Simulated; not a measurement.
Two states of FeCO₃

```xyz
10
Lattice="2.3462 1.3546 5.1416 -2.3462 1.3546 5.1416 0.0000 -2.7092 5.1416" Properties=species:S:1:pos:R:3 pbc="T T T"
Fe    0.0000    0.0000    0.0000
Fe    0.0000    0.0000    7.7125
C     0.0000    0.0000    3.8562
C     0.0000    0.0000   11.5687
O    -1.0582    1.3546    8.9979
O    -0.6440   -1.5937    8.9979
O     1.7022    0.2391    8.9979
O     1.0582   -1.3546    6.4271
O     0.6440    1.5937    6.4271
O    -1.7022   -0.2391    6.4271
```

Level: PBE, with U_eff = 1.81 eV on Fe d (all-electron-ortho-atomic projectors); 420 eV; 5×5×5 Γ-centred mesh; fermi-dirac occupations (width 0.1 eV); the program, fixed geometry.

State A: Fe1 up, Fe2 down (collinear spin). State B: Fe1 up, Fe2 up (collinear spin).

Problem. Which state is lower, and how do they differ?

Solution. State A is lower by 3.1 meV an atom at zero smearing.

```tsv
state	free energy (meV/atom)	largest moment in a small sphere (μB)	net moment (μB/cell)	gap on mesh (eV)	pressure (GPa)	largest force (eV/Å)
A	0.0	3.43	0.00	1.75	4.4	0.40
B	3.1	3.45	8.00	1.65	4.6	0.38
```

Origin: a database entry at a rescaled volume. Caveats: gaps of Fe, Co and Ni magnets come out low on these datasets; the state breaks the symmetry of the cell; an odd or shifted mesh can miss the band edges, so this level's true gap may be smaller.

Cost: two timed runs behind this (inputs of 10 atoms) took 2.3 min of wall time each, on 2 threads (processor not recorded). The program was a development build.
